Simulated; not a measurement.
SrFeO3, 5 atoms in the cell. It takes space group Pm-3m (No. 221, cubic). Conventional cell: a = 3.829 Å, b = 3.829 Å, c = 3.829 Å, α = 90.00°, β = 90.00°, γ = 90.00°. Sr (site symmetry m-3m) has 12 O at 2.71 Å as nearest neighbours. Around Fe (site symmetry m-3m) lie 6 O at 1.91 Å. Around O (site symmetry 4/mmm) lie 2 Fe at 1.91 Å. The cell is a database's computed one.

- Program: an electronic-structure code
- Task: single point
- Functional: PBE
- Potentials or basis: built-in PAW
- Cutoff: 420 eV (not typed: the program's choice for these potentials)
- k mesh: 7 × 7 × 7
- Occupations: gaussian, width 0.011 eV
- Spin: collinear spin, ferromagnetic start
- Starting moments: [0.0, 3.0, 0.0, 0.0, 0.0] μB

Potentials or basis: built-in PAW.

Command:

```sh
$ dft run input.yaml --threads 2 --pin off --max-ram 5632MiB --backend cpu --events-out ev --progress --plain --runs-dir out
```

Hardware: 2 threads of Arm Neoverse V2, on a shared host.

How long does it take, and how much memory?

Run time: 4.2 s on 2 threads of Arm Neoverse V2, with other jobs on the host, peak memory 0.36 GiB. Counts: scf iterations 14, plane waves 1045, k points 20, bands 29.
